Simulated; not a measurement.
All numbers below come from DFT PBE, scalar-relativistic, plane waves, PAW. All cells share a 420 eV cutoff and Γ-centred k meshes spaced about 0.3 Å⁻¹ or finer (0.25 for metals, 2π included). No spin polarisation.

These are static total energies at zero pressure.

Compare these two cells of BBr3, each relaxed at this level.

1.

Space group P6_3/m (No. 176). a = 7.049 Å, b = 7.049 Å, c = 7.922 Å, α = 90.00°, β = 90.00°, γ = 120.00°
```json
{"atom": "B", "site": "2d", "symmetry": "-6..", "x": "0.6667", "y": "0.3333", "z": "0.2500"}
{"atom": "Br", "site": "6h", "symmetry": "m..", "x": "0.3804", "y": "0.2990", "z": "0.2500"}
```

2.

Space group R-3m:H (No. 166). a = 11.484 Å, b = 11.484 Å, c = 11.440 Å, α = 90.00°, β = 90.00°, γ = 120.00°
```
atom  site  symmetry       x       y       z
   B    6c        3m  0.0000  0.0000  0.3006
  Br   18h        .m  0.0959  0.9041  0.6994
```

Task: Which would you expect to be lower, and how large is the difference?

Result: Cell 1 is lower, by 10 meV/atom. Cell 1 has space group P6_3/m (No. 176), 42.6 Å³/atom and a gap of 3.85 eV on its mesh; cell 2 has space group R-3m (No. 166), 54.4 Å³/atom and a gap of 3.68 eV. Counting Br atoms around B (those within 1.25 times the shortest such distance or 1.15 times the sum of covalent radii), cell 1 and cell 2 both have B 3. Both come from trial cells of a structure search. Cell 1 has the structure into which a cell as deposited in COD relaxes.

No dispersion correction is applied, so the spacing and binding between layers, chains or molecules are poorly described (P6_3/m, R-3m), and this can change margins and order among such cells. Kohn–Sham gaps at this level usually fall short of measured ones. With atoms moved at random, cell 1 came back. Cell 2 had no clear such test and can be a saddle point.

Wall time of the runs, where recorded: PBE cell relaxation (6 runs, 8 atoms), 15 s to 2.6 min each on one thread; PBE phonon run, 4.5 min on 3 threads. They ran on Arm Neoverse V1. Launch command of the longest: `dft run input.yaml --threads 3 --pin off --max-ram 7680MiB --backend cpu --events-out ev --progress --plain --runs-dir out`. The times give a sense of scale, and aren't a controlled comparison. The hosts were shared with other jobs. The program was a development build.
